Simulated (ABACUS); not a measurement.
Write an ASE script for ABACUS 3.10.1 that does the following.

| Item | Value |
| --- | --- |
| Task | single point |
| Functional | PBE |
| Potentials or basis | PseudoDojo NC SR 0.4.1 PBE standard |
| Cutoff | 1361 eV |
| Density cutoff | 5442 eV |
| Basis | TZDP LCAO (the cutoffs set its grid) |
| k mesh | 6 × 6 × 6 |
| Occupations | fermi-dirac, width 0.05 eV |
| Spin | no spin polarisation |
| Radial cutoff of the potentials (pseudo_rcut) | 7 bohr |
| Orbital files | Ba Ba_confined-atom_9au_4s3p3d1f.orb, O O_confined-atom_6au_3s3p2d1f.orb |
| SCF threshold on the density | 1e-07 |
| Max SCF steps | 100 |
| Eigensolver | genelpa |
| Mixing | broyden |
| Mixing share | 0.7 |
| Symmetry key | 1 |
| Bands | 12 |

The structure of BaO lies in BaO.cif:

```cif
data_BaO
_cell_length_a 5.50000000
_cell_length_b 5.50000000
_cell_length_c 5.50000000
_cell_angle_alpha 90.00000000
_cell_angle_beta 90.00000000
_cell_angle_gamma 90.00000000
_space_group_name_H-M_alt 'Fm-3m'
_space_group_name_Hall '-F 4 2 3'
_space_group_IT_number 225
loop_
_space_group_symop_operation_xyz
'x,y,z'
'-x,-y,-z'
'-y,x,z'
'y,-x,-z'
'-x,-y,z'
'x,y,-z'
'y,-x,z'
'-y,x,-z'
'x,-y,-z'
'-x,y,z'
'-y,-x,-z'
'y,x,z'
'-x,y,-z'
'x,-y,z'
'y,x,-z'
'-y,-x,z'
'z,x,y'
'-z,-x,-y'
'z,-y,x'
'-z,y,-x'
'z,-x,-y'
'-z,x,y'
'z,y,-x'
'-z,-y,x'
'-z,x,-y'
'z,-x,y'
'-z,-y,-x'
'z,y,x'
'-z,-x,y'
'z,x,-y'
'-z,y,x'
'z,-y,-x'
'y,z,x'
'-y,-z,-x'
'x,z,-y'
'-x,-z,y'
'-y,z,-x'
'y,-z,x'
'-x,z,y'
'x,-z,-y'
'-y,-z,x'
'y,z,-x'
'-x,-z,-y'
'x,z,y'
'y,-z,-x'
'-y,z,x'
'x,-z,y'
'-x,z,-y'
'x,y+1/2,z+1/2'
'-x,-y+1/2,-z+1/2'
'-y,x+1/2,z+1/2'
'y,-x+1/2,-z+1/2'
'-x,-y+1/2,z+1/2'
'x,y+1/2,-z+1/2'
'y,-x+1/2,z+1/2'
'-y,x+1/2,-z+1/2'
'x,-y+1/2,-z+1/2'
'-x,y+1/2,z+1/2'
'-y,-x+1/2,-z+1/2'
'y,x+1/2,z+1/2'
'-x,y+1/2,-z+1/2'
'x,-y+1/2,z+1/2'
'y,x+1/2,-z+1/2'
'-y,-x+1/2,z+1/2'
'z,x+1/2,y+1/2'
'-z,-x+1/2,-y+1/2'
'z,-y+1/2,x+1/2'
'-z,y+1/2,-x+1/2'
'z,-x+1/2,-y+1/2'
'-z,x+1/2,y+1/2'
'z,y+1/2,-x+1/2'
'-z,-y+1/2,x+1/2'
'-z,x+1/2,-y+1/2'
'z,-x+1/2,y+1/2'
'-z,-y+1/2,-x+1/2'
'z,y+1/2,x+1/2'
'-z,-x+1/2,y+1/2'
'z,x+1/2,-y+1/2'
'-z,y+1/2,x+1/2'
'z,-y+1/2,-x+1/2'
'y,z+1/2,x+1/2'
'-y,-z+1/2,-x+1/2'
'x,z+1/2,-y+1/2'
'-x,-z+1/2,y+1/2'
'-y,z+1/2,-x+1/2'
'y,-z+1/2,x+1/2'
'-x,z+1/2,y+1/2'
'x,-z+1/2,-y+1/2'
'-y,-z+1/2,x+1/2'
'y,z+1/2,-x+1/2'
'-x,-z+1/2,-y+1/2'
'x,z+1/2,y+1/2'
'y,-z+1/2,-x+1/2'
'-y,z+1/2,x+1/2'
'x,-z+1/2,y+1/2'
'-x,z+1/2,-y+1/2'
'x+1/2,y,z+1/2'
'-x+1/2,-y,-z+1/2'
'-y+1/2,x,z+1/2'
'y+1/2,-x,-z+1/2'
'-x+1/2,-y,z+1/2'
'x+1/2,y,-z+1/2'
'y+1/2,-x,z+1/2'
'-y+1/2,x,-z+1/2'
'x+1/2,-y,-z+1/2'
'-x+1/2,y,z+1/2'
'-y+1/2,-x,-z+1/2'
'y+1/2,x,z+1/2'
'-x+1/2,y,-z+1/2'
'x+1/2,-y,z+1/2'
'y+1/2,x,-z+1/2'
'-y+1/2,-x,z+1/2'
'z+1/2,x,y+1/2'
'-z+1/2,-x,-y+1/2'
'z+1/2,-y,x+1/2'
'-z+1/2,y,-x+1/2'
'z+1/2,-x,-y+1/2'
'-z+1/2,x,y+1/2'
'z+1/2,y,-x+1/2'
'-z+1/2,-y,x+1/2'
'-z+1/2,x,-y+1/2'
'z+1/2,-x,y+1/2'
'-z+1/2,-y,-x+1/2'
'z+1/2,y,x+1/2'
'-z+1/2,-x,y+1/2'
'z+1/2,x,-y+1/2'
'-z+1/2,y,x+1/2'
'z+1/2,-y,-x+1/2'
'y+1/2,z,x+1/2'
'-y+1/2,-z,-x+1/2'
'x+1/2,z,-y+1/2'
'-x+1/2,-z,y+1/2'
'-y+1/2,z,-x+1/2'
'y+1/2,-z,x+1/2'
'-x+1/2,z,y+1/2'
'x+1/2,-z,-y+1/2'
'-y+1/2,-z,x+1/2'
'y+1/2,z,-x+1/2'
'-x+1/2,-z,-y+1/2'
'x+1/2,z,y+1/2'
'y+1/2,-z,-x+1/2'
'-y+1/2,z,x+1/2'
'x+1/2,-z,y+1/2'
'-x+1/2,z,-y+1/2'
'x+1/2,y+1/2,z'
'-x+1/2,-y+1/2,-z'
'-y+1/2,x+1/2,z'
'y+1/2,-x+1/2,-z'
'-x+1/2,-y+1/2,z'
'x+1/2,y+1/2,-z'
'y+1/2,-x+1/2,z'
'-y+1/2,x+1/2,-z'
'x+1/2,-y+1/2,-z'
'-x+1/2,y+1/2,z'
'-y+1/2,-x+1/2,-z'
'y+1/2,x+1/2,z'
'-x+1/2,y+1/2,-z'
'x+1/2,-y+1/2,z'
'y+1/2,x+1/2,-z'
'-y+1/2,-x+1/2,z'
'z+1/2,x+1/2,y'
'-z+1/2,-x+1/2,-y'
'z+1/2,-y+1/2,x'
'-z+1/2,y+1/2,-x'
'z+1/2,-x+1/2,-y'
'-z+1/2,x+1/2,y'
'z+1/2,y+1/2,-x'
'-z+1/2,-y+1/2,x'
'-z+1/2,x+1/2,-y'
'z+1/2,-x+1/2,y'
'-z+1/2,-y+1/2,-x'
'z+1/2,y+1/2,x'
'-z+1/2,-x+1/2,y'
'z+1/2,x+1/2,-y'
'-z+1/2,y+1/2,x'
'z+1/2,-y+1/2,-x'
'y+1/2,z+1/2,x'
'-y+1/2,-z+1/2,-x'
'x+1/2,z+1/2,-y'
'-x+1/2,-z+1/2,y'
'-y+1/2,z+1/2,-x'
'y+1/2,-z+1/2,x'
'-x+1/2,z+1/2,y'
'x+1/2,-z+1/2,-y'
'-y+1/2,-z+1/2,x'
'y+1/2,z+1/2,-x'
'-x+1/2,-z+1/2,-y'
'x+1/2,z+1/2,y'
'y+1/2,-z+1/2,-x'
'-y+1/2,z+1/2,x'
'x+1/2,-z+1/2,y'
'-x+1/2,z+1/2,-y'
loop_
_atom_site_label
_atom_site_type_symbol
_atom_site_symmetry_multiplicity
_atom_site_Wyckoff_symbol
_atom_site_fract_x
_atom_site_fract_y
_atom_site_fract_z
_atom_site_occupancy
Ba1 Ba 4 a 0.0000000000 0.0000000000 0.0000000000 1
O1 O 4 b 0.5000000000 0.0000000000 0.0000000000 1
```

These files were run (other wordings do the same):

run_abacus.py

```python
"""ABACUS run from a structure file: ASE reads it, the script writes STRU, KPT and INPUT."""
import re
import subprocess
import spglib
from ase import Atoms
from ase.io import read
from ase.units import Bohr

atoms = read("BaO.cif")
cell, frac, numbers = spglib.standardize_cell((atoms.cell[:], atoms.get_scaled_positions(), atoms.numbers), to_primitive=True, symprec=1e-4)
atoms = Atoms(numbers=numbers, cell=cell, scaled_positions=frac, pbc=True)  # the primitive cell
atoms = atoms[(-atoms.numbers).argsort(kind="stable")]  # ABACUS lists atoms element by element
pseudo = {'Ba': 'Ba.upf', 'O': 'O.upf'}
orbital = {'Ba': 'Ba_confined-atom_9au_4s3p3d1f.orb', 'O': 'O_confined-atom_6au_3s3p2d1f.orb'}
magmoms = None
kmesh = [6, 6, 6]
params = {
    'suffix': 'BaO',
    'calculation': 'scf',
    'basis_type': 'lcao',
    'pseudo_dir': './',
    'orbital_dir': './',
    'symmetry': 1,
    'dft_functional': 'pbe',
    'ecutwfc': 100,
    'pseudo_rcut': 7,
    'nspin': 1,
    'nbands': 12,
    'ks_solver': 'genelpa',
    'smearing_method': 'fd',
    'smearing_sigma': 0.00367493,
    'scf_thr': 1e-07,
    'scf_nmax': 100,
    'mixing_type': 'broyden',
    'mixing_beta': 0.7,
    'cal_force': 1,
    'cal_stress': 1,
    'out_mul': 1,
}

symbols = atoms.get_chemical_symbols()
elements = list(dict.fromkeys(symbols))
lines = ["ATOMIC_SPECIES"] + [f"{e} {atoms.get_masses()[symbols.index(e)]:.4f} {pseudo[e]}" for e in elements]
if orbital:
    lines += ["", "NUMERICAL_ORBITAL"] + [orbital[e] for e in elements]
lines += ["", "LATTICE_CONSTANT", f"{1 / Bohr:.10f}", "", "LATTICE_VECTORS"]
lines += [" ".join(f"{x:.10f}" for x in v) for v in atoms.cell]
lines += ["", "ATOMIC_POSITIONS", "Direct"]
for e in elements:
    lines += ["", e, "0.0", str(symbols.count(e))]
    for i, p in enumerate(atoms.get_scaled_positions(wrap=False)):
        if symbols[i] == e:
            mag = "" if magmoms is None else " mag " + " ".join(str(x) for x in (magmoms[i] if isinstance(magmoms[i], list) else [magmoms[i]]))
            lines.append(" ".join(f"{x:.10f}" for x in p) + " 1 1 1" + mag)
open("STRU", "w").write("\n".join(lines) + "\n")
open("KPT", "w").write("K_POINTS\n0\nGamma\n%d %d %d 0 0 0\n" % tuple(kmesh))
open("INPUT", "w").write("INPUT_PARAMETERS\n" + "".join(f"{k:<20s}{v}\n" for k, v in params.items()))

done = subprocess.run(['mpirun', '-np', '4', 'abacus'])
if done.returncode:
    raise SystemExit(done.returncode)
log = open("OUT.BaO/running_scf.log").read()
print("final energy (eV):", re.findall(r"FINAL_ETOT_IS (\S+)", log))
```

Potentials or basis: PseudoDojo NC SR 0.4.1 PBE standard, TZDP LCAO (the cutoffs set its grid).

Run with:

```sh
$ OMP_NUM_THREADS=1 python run_abacus.py > log
```

Results of the run:

```yaml
Pressure: 4.0 GPa
Band_gap_on_the_k_mesh: 1.93 eV, direct
Mulliken_charges: Ba +0.77; O -0.77 e
```

Caveat: the atomic orbitals were generated for these runs and aren't a published set; Mulliken charges move with the basis; this release of the barium file is off; spin-orbit coupling is left out, which moves the levels of the heavy elements; the basis of atomic orbitals isn't converged, which shifts pressures, moduli and gaps.

Wall time 9.7 s on 4 MPI ranks on Intel(R) Xeon(R) 6975P-C (Granite Rapids), on a shared host, peak memory 0.56 GiB a rank.
